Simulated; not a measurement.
GaCl₃: reading a single point

```xyz
8
Lattice="5.9754 3.4283 0.0000 5.9754 -3.4283 0.0000 4.1140 0.0000 -5.7273" Properties=species:S:1:pos:R:3 pbc="T T T"
Cl    5.9754    1.6243    0.0000
Cl    5.9754   -1.6243    0.0000
Cl    5.9768    0.0000   -3.2021
Cl   10.0881    0.0000   -2.5252
Cl    2.9394    0.0000   -1.1185
Cl   13.1254    0.0000   -4.6088
Ga    5.0253    0.0000   -1.3174
Ga   11.0396    0.0000   -4.4099
```

Method: r2SCAN, no spin polarisation; PAW, plane waves to 500 eV, 5×5×5 Γ-centred mesh, fermi-dirac occupations (width 0.1 eV), atoms fixed.

Q: Give the Bader charges.

A: Bader charges in e: Ga +1.65, Cl -0.55. In the mean Ga gives up most and Cl takes most.

Q: Is the cell too large or too small?

A: The pressure is 0.9 GPa (compression positive), so with the atoms held at these fractions the cell would first expand.

Q: Describe some of the short contacts.

A: Cl–Ga at 2.10 Å: least valence density 0.76 e/Å³ and ELF 0.47 there. These are pseudo-fields; inside the PAW spheres they differ from the all-electron ones.

Q: Is there a gap, and of what kind?

A: The gap is 4.90 eV, indirect (the least direct gap found is 4.92 eV). A semilocal functional usually gives too small a gap.

Q: What is the formation energy?

A: -1.31 eV an atom against the elements' usual phases (free molecules for gases, crystals otherwise, with no correction for O₂ or N₂), so it is bound against them; other compounds may still compete. Relaxing would lower it.

Q: Which atom feels the largest force, and which way?

A: The largest is on Cl4 (and as large on other atoms): 0.24 eV/Å, components (-0.11, 0.00, 0.21). It makes 180° with the line to a nearest neighbour, Ga8 at 2.11 Å, pointing away from it.

Q: Which orbitals make up the band edges?

A: Within 0.7 eV of the edges, the states project mainly on Cl p (98 %) below the gap and on Ga s (49 %) and Cl p (38 %) above it.

The run behind this (8 atoms in its input) took 76 s of wall time on one thread (processor not recorded). The program was a development build.
